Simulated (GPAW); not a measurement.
# MgO (Fm-3m) in GPAW: notebook

Aim: see how the results for MgO move with the level of theory and the settings. Levels: BLYP, PBE. Tasks: relaxation of cell and atoms, single point.

Program: GPAW 26.7.0. These are calculated values, not measurements. Logs are shortened: lines on timing, memory, paths and dates and some standing lists are left out, and cuts for length are marked. The log counts tension as positive stress, the text compression.

**What was measured.**

“Electronic structure of alkaline earth and post-transition metal oxides”, 2009, arxiv:0908.1581 quotes, for a bulk crystal of MgO: band gap 7.83 eV.

How close the calculation comes is told below.

### Step 1. The structure

The structure is cubic, space group Fm-3m (No. 225). Conventional cell: a = 4.194 Å, b = 4.194 Å, c = 4.194 Å, α = 90.00°, β = 90.00°, γ = 90.00°. Around Mg (site symmetry m-3m) lie 6 O at 2.10 Å. O (site symmetry m-3m) is surrounded by 6 Mg at 2.10 Å.

The cell is a database's computed one.

### Step 2. Relaxation of cell and atoms, BLYP

File run.py:

```python
from ase.filters import FrechetCellFilter
from ase.io import read, write
from ase.optimize import LBFGS
from gpaw import GPAW, PW, setup_paths

setup_paths.insert(0, '.')

atoms = read('POSCAR')

calc = GPAW(mode=PW(800),
            xc='BLYP',
            kpts={'size': (11, 11, 11), 'gamma': True},
            occupations={'name': 'fermi-dirac', 'width': 0.05},
            nbands=16,
            convergence={'density': 1e-05, 'forces': 0.0001},
            eigensolver='davidson',
            maxiter=150,
            txt='gpaw.txt')
atoms.calc = calc
opt = LBFGS(FrechetCellFilter(atoms), trajectory='relax.traj', logfile='-')
done = opt.run(fmax=0.01, steps=60)
calc.write('gs.gpw')
write('result.traj', atoms)
print('Converged:', done)
print('Cell:', atoms.cell.cellpar().round(4))
print('Volume:', round(atoms.get_volume(), 4))
print(atoms.get_scaled_positions().round(5))
```

File POSCAR:

```
MgO
1.0
    0.0000000000      2.0970013927      2.0970013927
    2.0970013927      0.0000000000      2.0970013927
    2.0970013927      2.0970013927      0.0000000000
Mg O
1 1
Direct
    0.0000000000      0.0000000000      0.0000000000
    0.5000000000      0.5000000000      0.5000000000
```

Potentials or basis: PAW data sets generated in the run's folder for this functional, pw.

On the command line:

```console
$ gpaw-setup -f BLYP Mg O
$ OMP_NUM_THREADS=1 python run.py
```

gpaw.txt:

```text
__  _  _
 | _ |_)|_||  |
 |__||  | ||/\| - 26.7.0

Input parameters:
  mode=PW(ecut=800.0),
  convergence={'density': 1e-05, 'forces': 0.0001},
  eigensolver=Davidson(niter=2),
  kpts=MonkhorstPack(size=(11, 11, 11), gamma=True),
  maxiter=150,
  nbands=16,
  occupations=Occupations(name='fermi-dirac', width=0.05),
  xc=XC(name='BLYP')

Diagonalizing LCAO Hamiltonian
Converting LCAO to pw mode

              O

       Mg

Atoms  # Å, Bohr magnetons
|   | symbol |        x |        y |        z |    initial magnetic moments |
|---|--------|----------|----------|----------|-----------------------------|
| 0 |     Mg | 0.000000 | 0.000000 | 0.000000 | ( 0.0000,  0.0000,  0.0000) |
| 1 |      O | 2.097001 | 2.097001 | 2.097001 | ( 0.0000,  0.0000,  0.0000) |

Unit cell  # Å
| periodic |        x |        y |        z |  lengths |    angles |
|----------|----------|----------|----------|----------|-----------|
|      yes | 0.000000 | 2.097001 | 2.097001 | 2.965608 | 60.000000 |
|      yes | 2.097001 | 0.000000 | 2.097001 | 2.965608 | 60.000000 |
|      yes | 2.097001 | 2.097001 | 0.000000 | 2.965608 | 60.000000 |

Number of symmetries: 48
Symmetry operations  # r_c * U_cc + t_c -> r_c
|    | kind |            matrix            |
|----|------|------------------------------|
|  0 |  σ   |  1, 0, 0,  1, 0,-1,  1,-1, 0 |
|  1 |  C2  |  1, 0, 0,  1,-1, 0,  1, 0,-1 |
|  2 |  E   |  1, 0, 0,  0, 1, 0,  0, 0, 1 |
|  3 |  σ   |  1, 0, 0,  0, 0, 1,  0, 1, 0 |
|  4 |  C4  |  1, 0,-1,  1, 0, 0,  1,-1, 0 |
|  5 |  S6  |  1, 0,-1,  1,-1, 0,  1, 0, 0 |
|  6 |  σ   |  1, 0,-1,  0, 1,-1,  0, 0,-1 |
|  7 |  C3  |  1, 0,-1,  0, 0,-1,  0, 1,-1 |
|  8 |  S6  |  1,-1, 0,  1, 0, 0,  1, 0,-1 |
|  9 |  C4  |  1,-1, 0,  1, 0,-1,  1, 0, 0 |
| 10 |  C3  |  1,-1, 0,  0,-1, 1,  0,-1, 0 |
| 11 |  σ   |  1,-1, 0,  0,-1, 0,  0,-1, 1 |
| 12 |  σ   |  0, 1, 0,  1, 0, 0,  0, 0, 1 |
| 13 |  C4  |  0, 1, 0,  0, 1,-1, -1, 1, 0 |
| 14 |  C3  |  0, 1, 0,  0, 0, 1,  1, 0, 0 |
| 15 |  S6  |  0, 1, 0, -1, 1, 0,  0, 1,-1 |
[... 154 lines left out ...]
xc functional:
  name: BLYP with 2 nearest neighbor stencil

convergence criteria:
- Maximum integral of absolute [dens]ity change: 1e-05 electrons / valence electron
- Maximum change in the atomic [forces] across last 2 cycles: 0.0001 eV/Ang OR
Maximum error relative to the maximum force is below inf
- Maximum [total energy] change in last 3 cyles: 0.0005 eV / valence electron
- Maximum integral of absolute [eigenst]ate change: 4e-08 eV^2 / valence electron
maximum number of iterations: 150

SCF iterations
|iter     | |      energy | eigst |  dens |force |
|---------|-|-------------|-------|-------|------|
|iter:   1| |  -13.219211 | +0.10 |       |      |
|iter:   2| |  -12.787828 | -1.23 | -0.95 |      |
|iter:   3| |  -11.591488 | -1.45 | -1.00 |      |
|iter:   4| |  -11.594450 | -2.91 | -1.55 |      |
|iter:   5| |  -11.598167c| -3.44 | -1.81 |      |
|iter:   6| |  -11.598214c| -4.72 | -3.04 |      |
|iter:   7| |  -11.598238c| -5.53 | -3.36 |      |
|iter:   8| |  -11.598238c| -7.30 | -4.61 |      |
|iter:   9| |  -11.598238c| -8.55c| -5.08c|      |
|iter:  10| |  -11.598238c| -9.76c| -5.72c|-23.14c|

Converged in 10 steps
Energy contributions relative to reference atoms: (reference = -7496.396199)

Energy contributions:
  Kinetic:          14.711781
  Coulomb:         -12.120728
  Zero:              0.089844
  External:          0.000000
  Xc:              -14.279135
  Entropy:          -0.000000
  Spinorbit:         0.000000
  ----------------------------
  Free energy:     -11.598238
  Extrapolated:    -11.598238

dipole moment: (-6.038983, -6.038983, -6.038983)  # |e|*Ang

Fermi level: 6.250
Eigenvalues  # (at kpt = [0.000, 0.000, 0.000])
| band index |      eig [eV] | occ [0-2] |
|------------|---------------|-----------|
|          0 |       -67.183 |     2.000 |
|          1 |       -34.113 |     2.000 |
|          2 |       -34.113 |     2.000 |
|          3 |       -34.113 |     2.000 |
|          4 |       -11.866 |     2.000 |
|          5 |         5.318 |     2.000 |
[... 11 lines left out ...]
Gap: 5.175 eV
Transition (v -> c):
  (s=0, k=0, n=7, [0.00, 0.00, 0.00]) -> (s=0, k=0, n=8, [0.00, 0.00, 0.00])
No difference between direct/indirect transitions

Stress tensor  # eV/Ang^3
|         x |         y |         z |
|-----------|-----------|-----------|
| -0.053941 |  0.000000 |  0.000000 |
|  0.000000 | -0.053941 | -0.000000 |
|  0.000000 | -0.000000 | -0.053941 |

Forces  # eV/Ang
|       x |        y |        z |
|---------|----------|----------|
| 0.00000 | -0.00000 | -0.00000 |  # Mg   0
| 0.00000 |  0.00000 |  0.00000 |  # O    1

Interpolating wave functions to new cell

              O

       Mg

Atoms  # Å, Bohr magnetons
|   | symbol |        x |         y |         z |    initial magnetic moments |
|---|--------|----------|-----------|-----------|-----------------------------|
| 0 |     Mg | 0.000000 | -0.000000 | -0.000000 | ( 0.0000,  0.0000,  0.0000) |
| 1 |      O | 2.104465 |  2.104465 |  2.104465 | ( 0.0000,  0.0000,  0.0000) |

Unit cell  # Å
| periodic |        x |        y |        z |  lengths |    angles |
|----------|----------|----------|----------|----------|-----------|
|      yes | 0.000000 | 2.104465 | 2.104465 | 2.976163 | 60.000000 |
|      yes | 2.104465 | 0.000000 | 2.104465 | 2.976163 | 60.000000 |
|      yes | 2.104465 | 2.104465 | 0.000000 | 2.976163 | 60.000000 |
[... 236 lines left out ...]
Gap: 5.068 eV
Transition (v -> c):
  (s=0, k=0, n=7, [0.00, 0.00, 0.00]) -> (s=0, k=0, n=8, [0.00, 0.00, 0.00])
No difference between direct/indirect transitions

Stress tensor  # eV/Ang^3
|         x |         y |         z |
|-----------|-----------|-----------|
| -0.042161 |  0.000000 |  0.000000 |
|  0.000000 | -0.042161 |  0.000000 |
|  0.000000 |  0.000000 | -0.042161 |

Forces  # eV/Ang
|       x |       y |        z |
|---------|---------|----------|
| 0.00000 | 0.00000 |  0.00000 |  # Mg   0
| 0.00000 | 0.00000 | -0.00000 |  # O    1

Interpolating wave functions to new cell

              O

       Mg

Atoms  # Å, Bohr magnetons
|   | symbol |        x |         y |         z |    initial magnetic moments |
|---|--------|----------|-----------|-----------|-----------------------------|
| 0 |     Mg | 0.000000 | -0.000000 | -0.000000 | ( 0.0000,  0.0000,  0.0000) |
| 1 |      O | 2.132778 |  2.132778 |  2.132778 | ( 0.0000,  0.0000,  0.0000) |

Unit cell  # Å
| periodic |        x |         y |         z |  lengths |    angles |
|----------|----------|-----------|-----------|----------|-----------|
|      yes | 0.000000 |  2.132778 |  2.132778 | 3.016204 | 60.000000 |
|      yes | 2.132778 | -0.000000 |  2.132778 | 3.016204 | 60.000000 |
|      yes | 2.132778 |  2.132778 | -0.000000 | 3.016204 | 60.000000 |

Number of symmetries: 48
Symmetry operations  # r_c * U_cc + t_c -> r_c
|    | kind |            matrix            |
|----|------|------------------------------|
|  0 |  σ   |  1, 0, 0,  1, 0,-1,  1,-1, 0 |
|  1 |  C2  |  1, 0, 0,  1,-1, 0,  1, 0,-1 |
|  2 |  E   |  1, 0, 0,  0, 1, 0,  0, 0, 1 |
|  3 |  σ   |  1, 0, 0,  0, 0, 1,  0, 1, 0 |
|  4 |  C4  |  1, 0,-1,  1, 0, 0,  1,-1, 0 |
|  5 |  S6  |  1, 0,-1,  1,-1, 0,  1, 0, 0 |
|  6 |  σ   |  1, 0,-1,  0, 1,-1,  0, 0,-1 |
|  7 |  C3  |  1, 0,-1,  0, 0,-1,  0, 1,-1 |
|  8 |  S6  |  1,-1, 0,  1, 0, 0,  1, 0,-1 |
|  9 |  C4  |  1,-1, 0,  1, 0,-1,  1, 0, 0 |
| 10 |  C3  |  1,-1, 0,  0,-1, 1,  0,-1, 0 |
| 11 |  σ   |  1,-1, 0,  0,-1, 0,  0,-1, 1 |
| 12 |  σ   |  0, 1, 0,  1, 0, 0,  0, 0, 1 |
| 13 |  C4  |  0, 1, 0,  0, 1,-1, -1, 1, 0 |
| 14 |  C3  |  0, 1, 0,  0, 0, 1,  1, 0, 0 |
| 15 |  S6  |  0, 1, 0, -1, 1, 0,  0, 1,-1 |
| 16 |  C2  |  0, 1,-1,  1, 0,-1,  0, 0,-1 |
| 17 |  σ   |  0, 1,-1,  0, 1, 0, -1, 1, 0 |
| 18 |  S4  |  0, 1,-1,  0, 0,-1,  1, 0,-1 |
| 19 |  C4  |  0, 1,-1, -1, 1, 0,  0, 1, 0 |
| 20 |  C3  |  0, 0, 1,  1, 0, 0,  0, 1, 0 |
| 21 |  σ   |  0, 0, 1,  0, 1, 0,  1, 0, 0 |
[... 210 lines left out ...]
Gap: 4.678 eV
Transition (v -> c):
  (s=0, k=0, n=7, [0.00, 0.00, 0.00]) -> (s=0, k=0, n=8, [0.00, 0.00, 0.00])
No difference between direct/indirect transitions

Stress tensor  # eV/Ang^3
|         x |         y |         z |
|-----------|-----------|-----------|
| -0.002081 |  0.000000 |  0.000000 |
|  0.000000 | -0.002081 | -0.000000 |
|  0.000000 | -0.000000 | -0.002081 |

Forces  # eV/Ang
|        x |       y |        z |
|----------|---------|----------|
|  0.00000 | 0.00000 | -0.00000 |  # Mg   0
| -0.00000 | 0.00000 | -0.00000 |  # O    1

Interpolating wave functions to new cell

              O

       Mg

Atoms  # Å, Bohr magnetons
|   | symbol |        x |         y |         z |    initial magnetic moments |
|---|--------|----------|-----------|-----------|-----------------------------|
| 0 |     Mg | 0.000000 | -0.000000 | -0.000000 | ( 0.0000,  0.0000,  0.0000) |
| 1 |      O | 2.134323 |  2.134323 |  2.134323 | ( 0.0000,  0.0000,  0.0000) |

Unit cell  # Å
| periodic |        x |        y |        z |  lengths |    angles |
|----------|----------|----------|----------|----------|-----------|
|      yes | 0.000000 | 2.134323 | 2.134323 | 3.018388 | 60.000000 |
|      yes | 2.134323 | 0.000000 | 2.134323 | 3.018388 | 60.000000 |
|      yes | 2.134323 | 2.134323 | 0.000000 | 3.018388 | 60.000000 |
[... 236 lines left out ...]
Gap: 4.657 eV
Transition (v -> c):
  (s=0, k=0, n=7, [0.00, 0.00, 0.00]) -> (s=0, k=0, n=8, [0.00, 0.00, 0.00])
No difference between direct/indirect transitions

Stress tensor  # eV/Ang^3
|         x |         y |         z |
|-----------|-----------|-----------|
| -0.000086 | -0.000000 | -0.000000 |
| -0.000000 | -0.000086 | -0.000000 |
| -0.000000 | -0.000000 | -0.000086 |

Forces  # eV/Ang
|       x |       y |        z |
|---------|---------|----------|
| 0.00000 | 0.00000 |  0.00000 |  # Mg   0
| 0.00000 | 0.00000 | -0.00000 |  # O    1

# Writing to gs.gpw (mode='')
```

Wall time 22 s (1 thread of Intel Xeon 6975P-C (Granite Rapids), shared host); peak memory 0.22 GiB.

Results:

```yaml
Free_energy: -11.6252 eV
Relaxed_volume: 9.72 Å³/atom
Relaxed_cell: a = 3.018 Å, b = 3.018 Å, c = 3.018 Å, α = 60.00°, β = 60.00°, γ = 60.00°
Space_group_after_relaxing_to_0.05_Å: Fm-3m (No. 225)
Energy_gained_by_relaxing: 13.5 meV/atom
Ionic_steps: 4
Pressure_after_relaxing: 0.0 GPa
Band_gap_on_the_k_mesh: 4.66 eV, direct
```

Step by step:
```tsv
step	energy change (eV)	largest force (eV/Å)	pressure (GPa)	volume (Å³)
1	0.0000	0.0000	8.64	18.44
2	-0.0097	0.0000	6.75	18.64
3	-0.0269	0.0000	0.33	19.40
4	-0.0270	0.0000	0.01	19.45
```

Final structure:
```xyz
2
Lattice="0.0000 2.1343 2.1343 2.1343 0.0000 2.1343 2.1343 2.1343 0.0000" Properties=species:S:1:pos:R:3 pbc="T T T"
Mg    0.0000    0.0000    0.0000
O     2.1343    2.1343    2.1343
```

Caveat: the real-space grid changes only in steps as the cell moves.

### Step 3. Single point, PBE

File run.py:

```python
from ase import Atoms
from ase.dft.bandgap import bandgap
from ase.io import write
from ase.units import GPa
from gpaw import GPAW, PW

atoms = Atoms(['Mg', 'O'],
              cell=[[0.0, 2.0970013927, 2.0970013927],
                    [2.0970013927, 0.0, 2.0970013927],
                    [2.0970013927, 2.0970013927, 0.0]],
              scaled_positions=[[0.0, 0.0, 0.0],
                                [0.5, 0.5, 0.5]],
              pbc=True)

calc = GPAW(mode=PW(800),
            xc='PBE',
            kpts={'size': (11, 11, 11), 'gamma': True},
            occupations={'name': 'methfessel-paxton', 'order': 0, 'width': 0.012},
            nbands=16,
            convergence={'density': 1e-05, 'energy': 1e-05},
            maxiter=150,
            txt='gpaw.txt')
atoms.calc = calc
energy = atoms.get_potential_energy()
forces = atoms.get_forces()
stress = atoms.get_stress()
calc.write('gs.gpw')
write('result.traj', atoms)
print(f'Energy: {energy:.6f} eV')
print('Forces (eV/A):')
print(forces.round(4))
print('Stress (GPa):', (stress / GPa).round(3))
print('Fermi level:', round(calc.get_fermi_level(), 4), 'eV')
print(f'Gap: {bandgap(calc)[0]:.4f} eV, direct: {bandgap(calc, direct=True)[0]:.4f} eV')
```

Potentials or basis: GPAW PAW data sets (gpaw-data 1.2.1), pw.

On the command line:

```console
$ OMP_NUM_THREADS=1 python run.py
```

gpaw.txt:

```text
__  _  _
 | _ |_)|_||  |
 |__||  | ||/\| - 26.7.0

Input parameters:
  mode=PW(ecut=800.0),
  convergence={'density': 1e-05, 'energy': 1e-05},
  kpts=MonkhorstPack(size=(11, 11, 11), gamma=True),
  maxiter=150,
  nbands=16,
  occupations=Occupations(name='methfessel-paxton', order=0, width=0.012),
  xc=XC(name='PBE')

Diagonalizing LCAO Hamiltonian
Converting LCAO to pw mode

              O

       Mg

Atoms  # Å, Bohr magnetons
|   | symbol |        x |        y |        z |    initial magnetic moments |
|---|--------|----------|----------|----------|-----------------------------|
| 0 |     Mg | 0.000000 | 0.000000 | 0.000000 | ( 0.0000,  0.0000,  0.0000) |
| 1 |      O | 2.097001 | 2.097001 | 2.097001 | ( 0.0000,  0.0000,  0.0000) |

Unit cell  # Å
| periodic |        x |        y |        z |  lengths |    angles |
|----------|----------|----------|----------|----------|-----------|
|      yes | 0.000000 | 2.097001 | 2.097001 | 2.965608 | 60.000000 |
|      yes | 2.097001 | 0.000000 | 2.097001 | 2.965608 | 60.000000 |
[... 199 lines left out ...]
Converged in 9 steps
Energy contributions relative to reference atoms: (reference = -7490.497190)

Energy contributions:
  Kinetic:          13.284714
  Coulomb:         -11.227278
  Zero:              0.191287
  External:          0.000000
  Xc:              -14.444509
  Entropy:           0.000000
  Spinorbit:         0.000000
  ----------------------------
  Free energy:     -12.195785
  Extrapolated:    -12.195785

dipole moment: (-6.014540, -6.014540, -6.014540)  # |e|*Ang

Fermi level: 5.689
Eigenvalues  # (at kpt = [0.000, 0.000, 0.000])
| band index |      eig [eV] | occ [0-2] |
|------------|---------------|-----------|
|          0 |       -67.346 |     2.000 |
|          1 |       -34.089 |     2.000 |
|          2 |       -34.089 |     2.000 |
|          3 |       -34.089 |     2.000 |
|          4 |       -12.274 |     2.000 |
|          5 |         5.010 |     2.000 |
[... 8 lines left out ...]
|         14 |        26.672 |     0.000 |
|         15 |        29.621 |     0.000 |

Gap: 4.895 eV
Transition (v -> c):
  (s=0, k=0, n=7, [0.00, 0.00, 0.00]) -> (s=0, k=0, n=8, [0.00, 0.00, 0.00])
No difference between direct/indirect transitions

Forces  # eV/Ang
|        x |        y |        z |
|----------|----------|----------|
|  0.00000 | -0.00000 |  0.00000 |  # Mg   0
| -0.00000 |  0.00000 | -0.00000 |  # O    1

Stress tensor  # eV/Ang^3
|         x |         y |         z |
|-----------|-----------|-----------|
| -0.043490 |  0.000000 |  0.000000 |
|  0.000000 | -0.043490 |  0.000000 |
|  0.000000 |  0.000000 | -0.043490 |

# Writing to gs.gpw (mode='')
```

stdout:

```text
Energy: -12.195785 eV
Forces (eV/A):
[[ 0. -0.  0.]
 [-0.  0. -0.]]
Stress (GPa): [-6.968 -6.968 -6.968  0.     0.     0.   ]
Fermi level: 5.6888 eV
Gap: 4.8946 eV, direct: 4.8946 eV
```

It took 7.8 s on 1 thread of Intel Xeon 6975P-C (Granite Rapids), shared host; peak memory 0.15 GiB.

What came out:

```
Free energy            : -12.1958 eV
Pressure               : 7.0 GPa
Band gap on the k mesh : 4.89 eV, direct
```

(Part 1 of 2 ends here.)
